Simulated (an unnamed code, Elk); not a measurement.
**Convergence of Li**

```
CELL_PARAMETERS angstrom
0.00000 2.20200 2.20200
2.20200 0.00000 2.20200
2.20200 2.20200 0.00000
ATOMIC_POSITIONS crystal
Li 0.00000 0.00000 0.00000
```

The cell is COD entry 9008473, as deposited and not checked against the literature; nothing was relaxed.

Sphere radii of the base run: Li 1.80 bohr.

These are results of DFT, PBE, all-electron APW+lo, Dirac cores, scalar-relativistic bands in Elk 11.2.3 with local patches, not measurements.

Sampling and basis: a Γ-centred 11×11×11 k mesh, Fermi–Dirac smearing of 0.0272 eV, R·Kmax = 8 on the mean sphere radius, lmax = 10, no spin polarisation; the unnamed code's LAPW agrees with Elk's plain run of this crystal in finding no gap (where the two part, Elk's levels and gaps are left out). One setting is then changed at a time.

```tsv
rgkmax	free energy less the base's (meV/atom)	charge in the sphere of Li (e)	loops	basis size at Γ
8.0 (base)	0.0	2.107	14	190
4	151	2.104	14	36
7	1.0	2.107	14	146
10	-0.2	2.107	14	420
5.5	14.6	2.107	14	74
8.5	-0.1	2.107	14	268
```

Wall time of the runs: unnamed code, 2.4 s. They ran on one thread of various AMD EPYC and Arm Neoverse processors (where recorded). Each time covers all that its run computed. Some hosts were shared, and the unnamed code was a development build.
